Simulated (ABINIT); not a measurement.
# HgS (P3_221) in ABINIT: notebook

The runs below take HgS through band structure, with PBEsol, TB-mBJ.

Program: ABINIT 10.8.3 (patched build). These are calculated values, not measurements. Logs are shortened: lines on timing, memory, paths and dates and some standing lists are left out, and cuts for length are marked. The log counts tension as positive stress, the text compression.

### 1 The crystal as given

It takes space group P3_221 (No. 154, trigonal). The conventional cell has a = 4.145 Å, b = 4.145 Å, c = 9.496 Å, α = 90.00°, β = 90.00°, γ = 120.00°. Around Hg (site symmetry 2) lie 2 S at 2.37 Å. S (site symmetry 2) has 2 Hg at 2.37 Å as nearest neighbours.

Measurements of this composition are mostly on another form, of space group No. 152.

### 2 Band structure, PBEsol

run.abi

```
# Datasets: ground state, then fixed potential
ndtset 2

# Pseudopotentials
pp_dirpath "./"
pseudos "Hg.GGA_PBE-JTH.xml, S.GGA_PBE-JTH.xml"

# Structure
acell 4.145 4.145 9.496 Angstrom
rprim
     1.0000000000     0.0000000000     0.0000000000
    -0.5000000000     0.8660254038     0.0000000000
     0.0000000000     0.0000000000     1.0000000000
ntypat 2
znucl 80 16
natom 6
typat 1 1 1 2 2 2
xcart
     0.5807145000     1.0058270187     0.0000000000
    -1.4917855000     2.5838482800     3.1653333330
     2.9835710000     0.0000000000     6.3306666670
     1.0592547500     1.8346830452     4.7480000000
    -1.0132452500     1.7549922535     7.9133333330
     2.0264905000     0.0000000000     1.5826666670 Angstrom

# Plane-wave basis
ecut 20.0
pawecutdg 40.0
pawxcdev 0

# Exchange and correlation
ixc -116133

# Bands and occupations
occopt 3
tsmear 0.05 eV

# SCF cycle
nstep 100

# Output
iomode 3
prtwf 0
prteig 0
prtebands 0
prtden1 1

# Dataset 1
kptopt1 1
ngkpt1 8 8 3
nshiftk1 1
shiftk1 0.0 0.0 0.0
nband1 33
tolvrs1 1.0e-9

# Dataset 2: bands along G-M-K-G-A-L-H-A
iscf2 -2
getden2 1
nband2 39
nbdbuf2 4
tolwfr2 1.0e-11
kptopt2 -7
ndivsm2 5
prteig2 1
kptbounds2
     0.0000000000     0.0000000000     0.0000000000
     0.5000000000     0.0000000000     0.0000000000
     0.3333333333     0.3333333333     0.0000000000
     0.0000000000     0.0000000000     0.0000000000
     0.0000000000     0.0000000000     0.5000000000
     0.5000000000     0.0000000000     0.5000000000
     0.3333333333     0.3333333333     0.5000000000
     0.0000000000     0.0000000000     0.5000000000
```

Potentials or basis: JTH PAW PBE v2.0.

Run with:

```bash
> abinit run.abi > log 2>&1
```

run.abo:

```text
.Version 10.8.3 of ABINIT
 DATASET    1 : space group P3_2 2 1 (#154); Bravais hP (primitive hexag.)
================================================================================
 Values of the parameters that define the memory need for DATASET  1.
     intxc =       0    ionmov =       0      iscf =      17    lmnmax =      18
     lnmax =       6     mgfft =      75  mpssoang =       3    mqgrid =    5109
     natom =       6  nloc_mem =       2    nspden =       1   nspinor =       1
    nsppol =       1      nsym =       6    n1xccc =       1    ntypat =       2
    occopt =       3   xclevel =       2
       mpw =        4098          nfft =       76800          nkpt =          25
 PAW method is used; the additional fine FFT grid is defined by:
   mgfftf=       108    nfftf =    248832
================================================================================
================================================================================

 DATASET    2 : space group P3_2 2 1 (#154); Bravais hP (primitive hexag.)
================================================================================
 Values of the parameters that define the memory need for DATASET  2.
     intxc =       0    ionmov =       0      iscf =      -2    lmnmax =      18
     lnmax =       6     mgfft =      75  mpssoang =       3    mqgrid =    5109
     natom =       6  nloc_mem =       2    nspden =       1   nspinor =       1
    nsppol =       1      nsym =       6    n1xccc =       1    ntypat =       2
    occopt =       3   xclevel =       2
       mpw =        4122          nfft =       76800          nkpt =          78
 PAW method is used; the additional fine FFT grid is defined by:
   mgfftf=       108    nfftf =    248832
================================================================================
================================================================================

--------------------------------------------------------------------------------
------------- Echo of variables that govern the present computation ------------
--------------------------------------------------------------------------------
 -outvars: echo values of preprocessed input variables --------
            acell      7.8329147919E+00  7.8329147919E+00  1.7944839292E+01 Bohr
              amu      2.00590000E+02  3.20660000E+01
             ecut      2.00000000E+01 Hartree
           getden1          0
           getden2          1
             iscf1         17
             iscf2         -2
                       outvar_i_n : Printing only first  50 k-points.
              ixc     -116133
           jdtset        1    2
                       outvar_i_n : Printing only first  50 k-points.
           kptopt1          1
           kptopt2         -7
         kptrlatt        8    0    0      0    8    0      0    0    3
          kptrlen1     5.38345179E+01
          kptrlen2     3.00000000E+01
            natom           6
            nband1         33
            nband2         39
           nbdbuf1          0
           nbdbuf2          4
           ndtset           2
           ndivsm1          0
           ndivsm2          5
            ngfft          32      32      75
          ngfftdg          48      48     108
             nkpt1         25
             nkpt2         78
            nstep         100
             nsym           6
           ntypat           2
           occopt           3
        pawecutdg      4.00000000E+01 Hartree
         pawxcdev           0
        prtebands           0
           prteig1          0
           prteig2          1
            prtwf           0
            rprim      1.0000000000E+00  0.0000000000E+00  0.0000000000E+00
                      -5.0000000000E-01  8.6602540380E-01  0.0000000000E+00
                       0.0000000000E+00  0.0000000000E+00  1.0000000000E+00
           shiftk1     0.00000000E+00  0.00000000E+00  0.00000000E+00
           shiftk2     5.00000000E-01  5.00000000E-01  5.00000000E-01
          spgroup         154
           tolvrs1     1.00000000E-09
           tolvrs2     0.00000000E+00
           tolwfr1     0.00000000E+00
           tolwfr2     1.00000000E-11
           tsmear      1.83746611E-03 Hartree
            typat      1  1  1  2  2  2
           useylm           1
                       outvars : Printing only first  50 k-points.
           xangst      5.8071450000E-01  1.0058270187E+00 -3.5142259473E-16
                      -1.4917855000E+00  2.5838482800E+00  3.1653333333E+00
                       2.9835710000E+00 -1.6999833808E-11  6.3306666667E+00
                       1.0592547500E+00  1.8346830452E+00  4.7480000000E+00
                      -1.0132452500E+00  1.7549922535E+00  7.9133333333E+00
                       2.0264905000E+00 -1.6999833808E-11  1.5826666667E+00
[... 1301 lines left out ...]
  8.69E-12  4.15E-12  8.47E-12  7.86E-12  8.83E-12  3.02E-12  9.99E-12  7.17E-12
  5.64E-12  6.76E-12  9.02E-12  4.78E-12  7.52E-12  6.51E-12  5.36E-12  7.95E-12
  9.78E-12  5.68E-12  5.48E-12  6.07E-12  4.27E-12  7.21E-12  8.38E-12  4.76E-12
  6.88E-12  5.72E-12  5.65E-12  2.42E-10  7.67E-08  5.79E-06  1.69E-05
 -3.5358E-01 -3.5358E-01 -3.0998E-01 -1.6428E-01 -1.2864E-01 -1.2864E-01
 -1.1805E-01 -1.1172E-01 -1.1172E-01 -1.1096E-01 -1.0439E-01 -1.0439E-01
 -9.3242E-02 -9.2372E-02 -9.1381E-02 -9.1381E-02 -8.7141E-02 -8.7141E-02
 -3.0899E-02  7.0955E-03  7.0955E-03  7.5649E-02  7.9254E-02  7.9254E-02
  1.2419E-01  1.2636E-01  1.2636E-01  2.1064E-01  2.1064E-01  2.3284E-01
  3.0214E-01  3.4090E-01  3.4090E-01  3.6843E-01  3.6843E-01  4.0246E-01
  4.3859E-01  4.3864E-01  4.5698E-01

--- !ResultsGS
iteration_state: {dtset: 2, }
comment   : Summary of ground state results
lattice_vectors:
- [  7.8329148,   0.0000000,   0.0000000, ]
- [ -3.9164574,   6.7835032,   0.0000000, ]
- [  0.0000000,   0.0000000,  17.9448393, ]
lattice_lengths: [   7.83291,    7.83291,   17.94484, ]
lattice_angles: [ 90.000,  90.000, 120.000, ] # degrees, (23, 13, 12)
lattice_volume:   9.5349190E+02
convergence: {deltae:  0.000E+00, res2:  0.000E+00, residm:  9.998E-12, diffor:  0.000E+00, }
etotal    :  -1.57710175E+02
entropy   :   0.00000000E+00
fermie    :   1.54467867E-01
cartesian_stress_tensor: null
pressure_GPa: null
xred      :
- [  2.8020E-01,   2.8020E-01,  -3.7007E-17, Hg]
- [ -2.3679E-12,   7.1980E-01,   3.3333E-01, Hg]
- [  7.1980E-01,  -4.7358E-12,   6.6667E-01, Hg]
- [  5.1110E-01,   5.1110E-01,   5.0000E-01,  S]
- [ -2.3679E-12,   4.8890E-01,   8.3333E-01,  S]
- [  4.8890E-01,  -4.7358E-12,   1.6667E-01,  S]
cartesian_forces: null
force_length_stats: {min: null, max: null, mean: null, }
...

 Integrated electronic density in atomic spheres:
 ------------------------------------------------
 Atom  Sphere_radius  Integrated_density
    1        2.40020          9.97721305
    2        2.40020          9.97721305
    3        2.40020          9.97721305
    4        1.90380          3.52128664
    5        1.90380          3.52128664
    6        1.90380          3.52128664

================================================================================

 ----iterations are completed or convergence reached----

 Mean square residual over all n,k,spin=   70.710E-13; max=  99.976E-13
 reduced coordinates (array xred) for    6 atoms
       0.280200000000      0.280199999997     -0.000000000000
      -0.000000000002      0.719799999993      0.333333333333
       0.719799999995     -0.000000000005      0.666666666667
       0.511100000002      0.511100000000      0.500000000000
      -0.000000000002      0.488899999991      0.833333333333
       0.488899999993     -0.000000000005      0.166666666667

 cartesian coordinates (angstrom) at end:
    1      0.58071450000447     1.00582701870077    -0.00000000000000
    2     -1.49178549999553     2.58384828001624     3.16533333333333
    3      2.98357099999107    -0.00000000001700     6.33066666666667
    4      1.05925475000978     1.83468304519157     4.74800000000000
    5     -1.01324524999022     1.75499225352543     7.91333333333333
    6      2.02649049998045    -0.00000000001700     1.58266666666667
 length scales=  7.832914791888  7.832914791888 17.944839291620 bohr
              =  4.145000000000  4.145000000000  9.496000000000 angstroms
 Eigenvalues (hartree) for nkpt=  78  k points:
 kpt#   1, nband= 39, wtk=  1.00000, kpt=  0.0000  0.0000  0.0000 (reduced coord)
  -0.36384   -0.32784   -0.32784   -0.14185   -0.14185   -0.12446   -0.12305   -0.12305
  -0.11131   -0.10690   -0.10369   -0.10369   -0.09390   -0.09390   -0.09013   -0.09013
  -0.08793   -0.08764   -0.02690   -0.02690    0.05828    0.07414    0.07485    0.07485
   0.11512    0.12657    0.12657    0.17708    0.24651    0.24651    0.30477    0.30477
   0.33187    0.36735    0.36735    0.40221    0.43953    0.46747    0.46748
 kpt#   2, nband= 39, wtk=  1.00000, kpt=  0.0385  0.0000  0.0000 (reduced coord)
  -0.36357   -0.32780   -0.32772   -0.14202   -0.14193   -0.12445   -0.12290   -0.12246
  -0.11126   -0.10685   -0.10366   -0.10363   -0.09394   -0.09389   -0.09032   -0.09009
  -0.08775   -0.08762   -0.02683   -0.02659    0.05770    0.06323    0.07477    0.08383
   0.11443    0.12527    0.12602    0.17759    0.24835    0.24857    0.30178    0.30340
   0.33253    0.36639    0.36751    0.40302    0.43858    0.46344    0.46692
 kpt#   3, nband= 39, wtk=  1.00000, kpt=  0.0769  0.0000  0.0000 (reduced coord)
  -0.36277   -0.32770   -0.32738   -0.14249   -0.14213   -0.12427   -0.12244   -0.12105
  -0.11113   -0.10669   -0.10353   -0.10343   -0.09408   -0.09385   -0.09075   -0.08994
  -0.08755   -0.08732   -0.02661   -0.02567    0.05111    0.05609    0.07449    0.08965
   0.11217    0.12188    0.12477    0.17977    0.25308    0.25387    0.29457    0.29980
[... 437 lines left out ...]
   0.11768    0.11869    0.12744    0.21419    0.21476    0.24387    0.29344    0.33476
   0.34184    0.36129    0.36882    0.39467    0.43535    0.44094    0.45711
 kpt#  77, nband= 39, wtk=  1.00000, kpt=  0.0222  0.0222  0.5000 (reduced coord)
  -0.35339   -0.35333   -0.31005   -0.16414   -0.12856   -0.12831   -0.11806   -0.11195
  -0.11164   -0.11071   -0.10443   -0.10426   -0.09321   -0.09269   -0.09135   -0.09110
  -0.08714   -0.08713   -0.03082    0.00621    0.00712    0.07429    0.07826    0.08025
   0.12216    0.12401    0.12728    0.21145    0.21175    0.23593    0.29969    0.33944
   0.34143    0.36601    0.36885    0.39934    0.43789    0.44052    0.45606
 kpt#  78, nband= 39, wtk=  1.00000, kpt=  0.0000  0.0000  0.5000 (reduced coord)
  -0.35358   -0.35358   -0.30998   -0.16428   -0.12864   -0.12864   -0.11805   -0.11172
  -0.11172   -0.11096   -0.10439   -0.10439   -0.09324   -0.09237   -0.09138   -0.09138
  -0.08714   -0.08714   -0.03090    0.00710    0.00710    0.07565    0.07925    0.07925
   0.12419    0.12636    0.12636    0.21064    0.21064    0.23284    0.30214    0.34090
   0.34090    0.36843    0.36843    0.40246    0.43859    0.43864    0.45698

== END DATASET(S) ==============================================================
================================================================================

 -outvars: echo values of variables after computation  --------
            acell      7.8329147919E+00  7.8329147919E+00  1.7944839292E+01 Bohr
           etotal1    -1.5771017492E+02
            fcart1     3.3304156428E-05  5.7684491036E-05 -1.0003415390E-28
                       3.3304156428E-05 -5.7684491036E-05  1.4004781546E-28
                      -6.6608312857E-05  9.3570361310E-21 -1.0003415390E-28
                      -2.6729631425E-03 -4.6297079695E-03  2.0006830780E-29
                      -2.6729631425E-03  4.6297079695E-03  2.0006830780E-29
                       5.3459262851E-03 -1.1247147903E-19  2.0006830780E-29
            rprim      1.0000000000E+00  0.0000000000E+00  0.0000000000E+00
                      -5.0000000000E-01  8.6602540380E-01  0.0000000000E+00
                       0.0000000000E+00  0.0000000000E+00  1.0000000000E+00
           strten1    -2.7598719120E-05 -2.7598719413E-05 -3.2216630579E-05
                       0.0000000000E+00  0.0000000000E+00  0.0000000000E+00
           xangst      5.8071450000E-01  1.0058270187E+00 -3.5142259473E-16
                      -1.4917855000E+00  2.5838482800E+00  3.1653333333E+00
                       2.9835710000E+00 -1.6999833808E-11  6.3306666667E+00
                       1.0592547500E+00  1.8346830452E+00  4.7480000000E+00
                      -1.0132452500E+00  1.7549922535E+00  7.9133333333E+00
                       2.0264905000E+00 -1.6999833808E-11  1.5826666667E+00
             xred      2.8020000000E-01  2.8020000000E-01 -3.7007434154E-17
                      -2.3678978145E-12  7.1979999999E-01  3.3333333333E-01
                       7.1980000000E-01 -4.7357580820E-12  6.6666666667E-01
                       5.1110000000E-01  5.1110000000E-01  5.0000000000E-01
                      -2.3678978145E-12  4.8889999999E-01  8.3333333333E-01
                       4.8889999999E-01 -4.7357580820E-12  1.6666666667E-01
 Calculation completed.
```

It took 13 min on 1 thread of Arm Neoverse V2, shared host; peak memory 0.35 GiB.

Results:

```yaml
Free_energy: -4291.5125 eV
Pressure: 0.9 GPa
Largest_force: 0.275 eV/Å
Band_gap_on_the_k_mesh: 1.34 eV, indirect (least direct gap 1.37 eV)
Band_gap_along_the_path: 1.34 eV, indirect (least direct gap 1.37 eV)
Valence_electrons_inside_the_program's_atomic_spheres: Hg 9.98; S 3.52
```

Forces on the atoms (eV/Å):
```
Hg   0.002  0.003  0.000
Hg   0.002 -0.003  0.000
Hg  -0.003  0.000  0.000
S   -0.137 -0.238  0.000
S   -0.137  0.238  0.000
S    0.275  0.000  0.000
```

Levels at the corners of the path, in eV from the valence-band top:
```csv
point,band 23,band 24,band 25,band 26,band 27,band 28,band 29,band 30,band 31,band 32
Γ,-1.44,-1.44,-0.34,-0.03,-0.03,1.34,3.23,3.23,4.82,4.82
M,-2.58,-2.06,-1.13,-0.76,-0.67,1.66,2.91,2.95,3.29,5.45
K,-2.68,-2.68,-1.36,-0.84,-0.84,2.35,2.69,2.69,5.49,5.51
Γ,-1.44,-1.44,-0.34,-0.03,-0.03,1.34,3.23,3.23,4.82,4.82
A,-1.32,-1.32,-0.10,-0.04,-0.04,2.26,2.26,2.86,4.75,5.80
L,-2.16,-1.85,-1.78,-0.76,-0.70,1.95,2.63,3.02,3.97,4.99
H,-2.62,-2.07,-2.01,-2.01,-0.62,2.66,3.33,3.33,4.82,4.82
A,-1.32,-1.32,-0.10,-0.04,-0.04,2.26,2.26,2.86,4.75,5.80
```

Caveat: the PAW data sets were made with another functional, which shifts forces and pressure a little; spin-orbit coupling is left out, which moves the levels of the heavy elements. PBEsol gaps usually lie below the measured ones, often by a third to a half.

### 3 Band structure, TB-mBJ

run.abi, as its differences from that of step 2:

```diff
@@ -5,3 +5,3 @@
 pp_dirpath "./"
-pseudos "Hg.GGA_PBE-JTH.xml, S.GGA_PBE-JTH.xml"
+pseudos "Hg.hgh, S.hgh"
 
@@ -26,8 +26,7 @@
 # Plane-wave basis
-ecut 20.0
-pawecutdg 40.0
-pawxcdev 0
+ecut 34.0
 
 # Exchange and correlation
-ixc -116133
+ixc -208012
+usekden 1
 
@@ -39,2 +38,5 @@
 nstep 100
+diemix 0.3
+optforces 0
+optstress 0
 
@@ -46,2 +48,3 @@
 prtden1 1
+prtkden1 1
 
@@ -49,6 +52,6 @@
 kptopt1 1
-ngkpt1 8 8 3
+ngkpt1 6 6 2
 nshiftk1 1
 shiftk1 0.0 0.0 0.0
-nband1 33
+nband1 16
 tolvrs1 1.0e-9
@@ -58,3 +61,4 @@
 getden2 1
-nband2 39
+getkden2 1
+nband2 22
 nbdbuf2 4
```

Potentials or basis: HGH LDA.

Run with:

```bash
> mpirun --bind-to none -np 4 abinit run.abi > log 2>&1
```

Run time: 5.9 min. Hardware: 4 MPI ranks of Arm Neoverse V1, shared host; peak memory 0.76 GiB.

The run converged. Its results:

| Quantity | Value |
| --- | --- |
| Band gap on the k mesh | 1.83 eV, indirect (least direct gap 1.93 eV) |
| Band gap along the path | 1.83 eV, indirect (least direct gap 1.93 eV) |
| Valence electrons inside the program's atomic spheres | Hg 0.37; S 3.85 |

Levels at the corners of the path, in eV from the valence-band top:
| point | band 8 | band 9 | band 10 | band 11 | band 12 | band 13 | band 14 | band 15 | band 16 | band 17 |
| --- | --- | --- | --- | --- | --- | --- | --- | --- | --- | --- |
| Γ | -0.99 | -0.91 | -0.17 | -0.17 | -0.11 | 1.83 | 4.19 | 4.19 | 6.36 | 6.36 |
| M | -2.28 | -1.55 | -1.27 | -0.96 | -0.64 | 2.68 | 4.12 | 4.12 | 4.46 | 6.78 |
| K | -2.57 | -2.57 | -1.17 | -0.96 | -0.96 | 3.62 | 3.89 | 3.89 | 6.55 | 6.71 |
| Γ | -0.99 | -0.91 | -0.17 | -0.17 | -0.11 | 1.83 | 4.19 | 4.19 | 6.36 | 6.36 |
| A | -0.88 | -0.88 | -0.34 | -0.34 | 0.00 | 3.07 | 3.07 | 4.21 | 5.99 | 7.04 |
| L | -1.99 | -1.75 | -1.55 | -0.71 | -0.61 | 2.96 | 3.53 | 4.19 | 5.04 | 6.28 |
| H | -2.53 | -2.03 | -1.82 | -1.82 | -0.72 | 3.65 | 4.55 | 4.55 | 6.04 | 6.04 |
| A | -0.88 | -0.88 | -0.34 | -0.34 | 0.00 | 3.07 | 3.07 | 4.21 | 5.99 | 7.04 |

Caveat: the constant c of TB-mBJ comes from the pseudo density here, which moves gaps by up to 0.3 eV between sets of potentials; the potentials were made for another functional, which shifts forces and pressure; spin-orbit coupling is left out, which moves the levels of the heavy elements; HGH potentials are hard and often keep d shells in the core, so these values are rough.
